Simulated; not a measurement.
**K3B6BrO10: ¹⁷O NMR of the central transition**

Cell: a computed structure from the Materials Project (it need not be an observed phase).

```yaml
crystal:
  lattice:
    - [5.10794, 2.94907, 3.01969]
    - [-5.10794, 2.94907, 3.01969]
    - [0.00000, -5.89815, 3.01969]
  atoms:
    - { symbol: K, position: [0.92996, 0.47183, 0.92996] }
    - { symbol: K, position: [0.47183, 0.92996, 0.92996] }
    - { symbol: K, position: [0.92996, 0.92996, 0.47183] }
    - { symbol: B, position: [0.35882, 0.62118, 0.35882] }
    - { symbol: B, position: [0.62118, 0.35882, 0.35882] }
    - { symbol: B, position: [0.35882, 0.35882, 0.62118] }
    - { symbol: B, position: [0.03121, 0.47832, 0.47832] }
    - { symbol: B, position: [0.47832, 0.03121, 0.47832] }
    - { symbol: B, position: [0.47832, 0.47832, 0.03121] }
    - { symbol: Br, position: [0.99465, 0.99465, 0.99465] }
    - { symbol: O, position: [0.48676, 0.48676, 0.82583] }
    - { symbol: O, position: [0.44322, 0.44322, 0.44322] }
    - { symbol: O, position: [0.82583, 0.48676, 0.48676] }
    - { symbol: O, position: [0.48676, 0.82583, 0.48676] }
    - { symbol: O, position: [0.36626, 0.60001, 0.13511] }
    - { symbol: O, position: [0.13511, 0.36626, 0.60001] }
    - { symbol: O, position: [0.60001, 0.13511, 0.36626] }
    - { symbol: O, position: [0.13511, 0.60001, 0.36626] }
    - { symbol: O, position: [0.36626, 0.13511, 0.60001] }
    - { symbol: O, position: [0.60001, 0.36626, 0.13511] }
```

Atoms are numbered from 1 in the order listed; like atoms form one site, named after its first atom.

Method: Kohn–Sham DFT, r2SCAN, plane waves and PAW, scalar-relativistic, 500 eV cutoff, Γ-centred 4×4×4 k-points, Fermi–Dirac smearing 0.02 eV.

¹⁷O has I = 5/2 and Q = -25.58 mb (Pyykkö 2018); at 18.8 T its Larmor frequency is ν₀ = 108.6 MHz. Only the quadrupole interaction is simulated: positions count from each site's isotropic chemical shift, and J coupling is left out, as are shift anisotropy and dipolar coupling, which fast spinning averages.

The O sites: O11 (atoms 11, 13, 14; 2 B at 1.38–1.46 Å, angle 132°; also 2 K at 2.91 Å); O12 (atom 12; 3 B at 1.55 Å); O15 (atoms 15, 16, 17, 18, 19, 20; 2 B at 1.37–1.47 Å, angle 125°; also 2 K at 2.83–2.84 Å).

Fitted components of the simulated spectrum:

```tsv
component	|C_Q| (MHz)	η
A	5.30	0.03
B	6.74	0.83
C	8.57	0.00
```

(1) Which site most likely gives which component?

Answers

(1) By the calculation, A is O15, B is O11, C is O12. An axis of threefold or higher order runs through O12, so V_zz lies along it and η is zero. At O15 V_zz runs parallel to the line that joins its two neighbours (within 2°). Like point charges on the first shell alone (each adding as 1/d³) would give another order (O12 < O15 < O11): the covalent part of each bond and the atoms beyond the first shell count as well.

The largest force is 0.3 eV/Å, so the atoms aren't at the calculated equilibrium and relaxing them would move these values.

Run time: the run behind this (20 atoms in its input) took 80 s of wall time on one thread of Arm Neoverse V1. The command was `dft run input.yaml --threads 1 --pin off --max-ram 2560MiB --backend cpu --events-out ev --progress --plain --runs-dir out`. The host was shared, and the program was a development build.
